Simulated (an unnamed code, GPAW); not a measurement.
Ca₂NF: GLLB-SC, run from Python

These are simulated results from GPAW 26.7.0, not measurements. The cell began as a database structure and was relaxed with r2SCAN in plane waves (unnamed code). It may be hypothetical. All runs are without spin polarisation.

It is tetragonal, I4_1/amd (No. 141); conventional cell a = 4.878 Å, c = 10.275 Å, 15.28 Å³ an atom. Ca has 3 N at 2.36–2.45 Å and 3 F at 2.45–2.78 Å; N has 6 Ca at 2.36–2.45 Å; F has 6 Ca at 2.45–2.78 Å.

GLLB-SC is a model potential. Its fundamental gap is the Kohn-Sham gap plus a derivative discontinuity, which the script evaluates at the band edges among the listed k points. Its total energy isn't variational and serves nothing here.

run.py reads:

```python
import json
from ase import Atoms
from gpaw import GPAW, PW, FermiDirac

atoms = Atoms(['Ca', 'Ca', 'Ca', 'Ca', 'N', 'N', 'F', 'F'],
              cell=[[-2.43905647, 2.43905647, 5.13754256], [2.43905647, -2.43905647, 5.13754256], [2.43905647, 2.43905647, -5.13754256]],
              scaled_positions=[[0.270650559, 0.270650559, 0.0], [0.020650559, 0.520650559, 0.5], [0.729349441, 0.729349441, 0.0], [0.479349441, 0.979349441, 0.5], [0.5, 0.5, 0.0], [0.25, 0.75, 0.5], [0.75, 0.25, 0.5], [0.0, 0.0, 0.0]],
              pbc=True)
calc = GPAW(mode=PW(400), xc='GLLBSC', kpts={'size': (6, 6, 6), 'gamma': True},
            occupations=FermiDirac(0.02), maxiter=100, legacy_gpaw=True, txt='gpaw.txt')
atoms.calc = calc
res = {'energy': atoms.get_potential_energy(force_consistent=True)}
res['electrons'] = calc.get_number_of_electrons()
res['k'] = calc.get_ibz_k_points().tolist()
res['levels'] = [calc.get_eigenvalues(kpt=i).tolist() for i in range(len(res['k']))]
points = [[0.0, 0.0, 0.0], [0.0, 0.0, 0.5], [0.25, 0.25, 0.25], [0.0, 0.5, 0.0], [0.5, 0.5, -0.5], [0.306347, 0.693653, -0.306347], [-0.306347, 0.306347, 0.306347], [-0.112695, 0.112695, 0.5], [0.5, 0.5, -0.112695]]
bands = calc.fixed_density(kpts=points, symmetry='off', nbands=round(res['electrons']) // 2 + 6, convergence={'bands': -2}, txt='bands.txt')
res['points'] = [bands.get_eigenvalues(kpt=i).tolist() for i in range(len(points))]
homo, lumo = bands.get_homo_lumo()
potential = calc.hamiltonian.xc.response.calculate_discontinuity_potential(homo, lumo)
res['discontinuity'] = bands.hamiltonian.xc.response.calculate_discontinuity(potential)
json.dump(res, open('results.json', 'w'))
print('free energy (eV):', round(res['energy'], 5))
```

Command: `python run.py`.

The log gpaw.txt, trimmed of paths, versions and times, then the last line on the terminal. An iter line gives the energy in eV and the logarithms of the changes of orbitals (plane waves alone) and density (c: converged):

```
___ ___ ___ _ _ _
 |   |   |_  | | | |

 | | | | | . | | | |

 |__ |  _|___|_____|  26.7.0
 |___|_|

Input parameters:
  kpts: {gamma: True,
         size: (6, 6, 6)}
  maxiter: 100
  mode: {ecut: 400.0,
         name: pw}
  occupations: {fixmagmom: False,
                name: fermi-dirac,
                width: 0.02}
  xc: GLLBSC

System changes: positions, numbers, cell, pbc, initial_charges, initial_magmoms

Initialize ...

species:
  Ca:
    name:    Calcium
    Z:       20.0
    valence: 10
    core:    10
    charge:  0.0  # [|e|]
    compensation charges:
      type: gauss
      rc: 0.37  # [Å]
      lmax: 2
    cutoffs:
      filter: 2.10  # [Å]
      core: 1.17  # [Å]
    projectors
    | kind |    occ | energy [eV] | rcut [Å] |

    |------|--------|-------------|----------|

    |   3s |  2.000 |     -47.199 |    1.175 |

    |   4s |  2.000 |      -5.401 |    1.175 |

    |   3p |  6.000 |     -27.958 |    1.154 |

    |    p |        |      -0.747 |    1.154 |

    |    d |        |       0.000 |    0.937 |

    Using partial waves for Ca as LCAO basis

  N:
    name:    Nitrogen
    Z:       7.0
    valence: 5
    core:    2
    charge:  0.0  # [|e|]
    compensation charges:
      type: gauss
      rc: 0.18  # [Å]
      lmax: 2
    cutoffs:
      filter: 1.11  # [Å]
      core: 0.96  # [Å]
    projectors
    | kind |    occ | energy [eV] | rcut [Å] |

    |------|--------|-------------|----------|

    |   2s |  2.000 |     -22.351 |    0.603 |

    |   2p |  3.000 |     -10.227 |    0.529 |

    |    s |        |       4.860 |    0.603 |

    |    p |        |      16.985 |    0.529 |

    |    d |        |       0.000 |    0.577 |

    Using partial waves for N as LCAO basis

  F:
    name:    Fluorine
    Z:       9.0
    valence: 7
    core:    2
    charge:  0.0  # [|e|]
    compensation charges:
      type: gauss
      rc: 0.20  # [Å]
      lmax: 2
    cutoffs:
      filter: 1.14  # [Å]
      core: 0.74  # [Å]
    projectors
    | kind |    occ | energy [eV] | rcut [Å] |

    |------|--------|-------------|----------|

    |   2s |  2.000 |     -36.122 |    0.635 |

    |   2p |  5.000 |     -16.598 |    0.635 |

    |    s |        |      -8.911 |    0.635 |

    |    p |        |      10.613 |    0.635 |

    |    d |        |       0.000 |    0.635 |

    Using partial waves for F as LCAO basis

Reference energy: -82310.668449  # eV

Spin-paired calculation

Convergence criteria:
 Maximum [total energy] change in last 3 cyles: 0.0005 eV / valence electron
 Maximum integral of absolute [dens]ity change: 0.0001 electrons / valence electron
 Maximum integral of absolute [eigenst]ate change: 4e-08 eV^2 / valence electron
 Maximum number of scf [iter]ations: 100
 (Square brackets indicate name in SCF output, whereas a 'c' in
 the SCF output indicates the quantity has converged.)

Symmetries present (total): 8

  ( 1  1  1)  ( 1  0  0)  ( 0  1  0)  ( 0  0  1)  ( 0  0 -1)  ( 0 -1  0)
  ( 0  0 -1)  ( 0  1  0)  ( 1  0  0)  (-1 -1 -1)  ( 1  1  1)  (-1  0  0)
  ( 0 -1  0)  ( 0  0  1)  (-1 -1 -1)  ( 0  1  0)  (-1  0  0)  ( 0  0 -1)

  (-1  0  0)  (-1 -1 -1)
  ( 0 -1  0)  ( 0  0  1)
  ( 1  1  1)  ( 1  0  0)
[... 3 lines left out ...]
       k-points in crystal coordinates                weights
   0:     0.00000000    0.00000000    0.00000000          1/216
   1:     0.16666667   -0.16666667    0.00000000          4/216
   2:     0.16666667   -0.16666667    0.16666667          4/216
   3:     0.16666667    0.00000000    0.00000000          8/216
   4:     0.16666667    0.16666667   -0.16666667          2/216
   5:     0.33333333   -0.33333333    0.00000000          4/216
   6:     0.33333333   -0.33333333    0.16666667          8/216
   7:     0.33333333   -0.33333333    0.33333333          4/216
   8:     0.33333333   -0.16666667    0.00000000         16/216
   9:     0.33333333   -0.16666667    0.16666667          8/216
          ...
  29:     0.50000000    0.50000000    0.50000000          1/216

Wave functions: Plane wave expansion
  Cutoff energy: 400.000 eV
  Number of coefficients (min, max): 2199, 2242
  Pulay-stress correction: 0.000000 eV/Ang^3 (de/decut=0.000000)
  Using FFTW library
  ScaLapack parameters: grid=1x1, blocksize=None
  Wavefunction extrapolation:
    Improved wavefunction reuse through dual PAW basis

Occupation numbers: Fermi-Dirac:
  width: 0.0200  # eV

Eigensolver
   Davidson(niter=2)

Densities:
  Coarse grid: 30*30*30 grid
  Fine grid: 60*60*60 grid
  Total Charge: 0.000000

Density mixing:
  Method: separate
  Backend: msr1
  Linear mixing parameter: 0.05
  old densities: 10
  Width of damping distribution: 1.1
  Damping of long wavelength oscillations: 20

Hamiltonian:
  XC and Coulomb potentials evaluated on a 60*60*60 grid
  Using the GLLBSC Exchange-Correlation functional
  External potential:
    NoExternalPotential

XC parameters: GLLBSC functional being used consists of
  -----------------------------------------------------------------------
  | Weight | Module     | Description                                   |

  -----------------------------------------------------------------------
  |  1.000 | SCREENING  | GGA_X_PBE_SOL with 2 nearest neighbor stencil |

  |  1.000 | RESPONSE   | eps=0.0500 eV                                 |

  |  1.000 | XC         | GGA_C_PBE_SOL with 2 nearest neighbor stencil |

  -----------------------------------------------------------------------

Total number of cores used: 1

Number of atoms: 8
Number of atomic orbitals: 36
Number of bands in calculation: 36
Number of valence electrons: 64
Bands to converge: occupied

... initialized

Initializing position-dependent things.

Density initialized from atomic densities
Creating initial wave functions:
  36 bands from LCAO basis set
Positions:
   0 Ca     0.000000   -0.000000    2.780958    ( 0.0000,  0.0000,  0.0000)
   1 Ca     2.439056    0.000000    0.212186    ( 0.0000,  0.0000,  0.0000)
   2 Ca    -0.000000    0.000000    7.494128    ( 0.0000,  0.0000,  0.0000)
   3 Ca     2.439056    0.000000    4.925356    ( 0.0000,  0.0000,  0.0000)
   4 N      0.000000    0.000000    5.137543    ( 0.0000,  0.0000,  0.0000)
   5 N      2.439056    0.000000    2.568771    ( 0.0000,  0.0000,  0.0000)
   6 F      0.000000    2.439056    2.568771    ( 0.0000,  0.0000,  0.0000)
   7 F      0.000000    0.000000    0.000000    ( 0.0000,  0.0000,  0.0000)

Unit cell:
           periodic     x           y           z      points  spacing
  1. axis:    yes   -2.439056    2.439056    5.137543    30     0.1469
  2. axis:    yes    2.439056   -2.439056    5.137543    30     0.1469
  3. axis:    yes    2.439056    2.439056   -5.137543    30     0.1150

  Lengths:   6.188080   6.188080   6.188080
  Angles:  133.573559 133.573559  67.754833

Effective grid spacing dv^(1/3) = 0.1654

iter:   1   -55.688446
iter:   2   -58.506178   -0.74  -0.95
iter:   3   -51.527177   +0.38  -0.95
iter:   4   -42.825885   -0.32  -0.83
iter:   5   -42.553029   -0.79  -1.31
iter:   6   -42.007092   -1.22  -1.62
iter:   7   -40.393405   -1.58  -1.47
iter:   8   -39.308145   -1.27  -1.93
iter:   9   -39.761052   -2.75  -2.10
iter:  10   -39.838451   -3.50  -2.40
iter:  11   -39.887925   -3.30  -2.57
iter:  12   -39.896832   -4.01  -3.16
iter:  13   -39.897656c  -4.63  -3.59
iter:  14   -39.893857c  -5.51  -4.01c
iter:  15   -39.897639c  -5.50  -4.23c
iter:  16   -39.896503c  -6.44  -4.22c
iter:  17   -39.893511c  -6.42  -4.25c
iter:  18   -39.892636c  -6.62  -5.08c
iter:  19   -39.893514c  -7.48c -5.00c

Converged after 19 iterations.

Energy contributions relative to reference atoms: (reference = -82310.668449)

Kinetic:        +49.661661
Potential:      -23.909291
External:        +0.000000
XC:             -62.891536
Entropy (-ST):   -0.000000
Local:           -2.754348
SIC:             +0.000000
--------------------------
Free energy:    -39.893514
Extrapolated:   -39.893514

GLLBSC response reference energy: 4.71424 eV (from HOMO)

Showing only first 2 kpts
 Kpt  Band  Eigenvalues  Occupancy
  0    30      4.43189    2.00000
  0    31      4.43356    2.00000
  0    32      7.50876    0.00000
  0    33     10.09926    0.00000

  1    30      4.30378    2.00000
  1    31      4.33935    2.00000
  1    32      8.15796    0.00000
  1    33      8.42002    0.00000

Fermi level: 6.99399

Gap: 2.795 eV
Transition (v -> c):
  (s=0, k=29, n=31, [0.50, 0.50, 0.50]) -> (s=0, k=0, n=32, [0.00, 0.00, 0.00])
Direct/indirect transitions are different
Direct gap: 3.075 eV
Transition at: (s=0, k=0, n=31, [0.00, 0.00, 0.00])

free energy (eV): -39.89351
```

The gap in the log is over the mesh alone; results.json adds the listed points. GLLB-SC gives a gap of 3.94 eV (2.795 eV Kohn-Sham over the listed points plus 1.144 eV discontinuity). On the same cell, plane-wave PBE (unnamed code, 8×8×8 k points and the special points) gives a gap of 1.79 eV and r2SCAN a gap of 2.22 eV; on shared hosts these took about 16 and 39 core-seconds on the 8-atom cell. Semilocal gaps usually lie below measured ones.
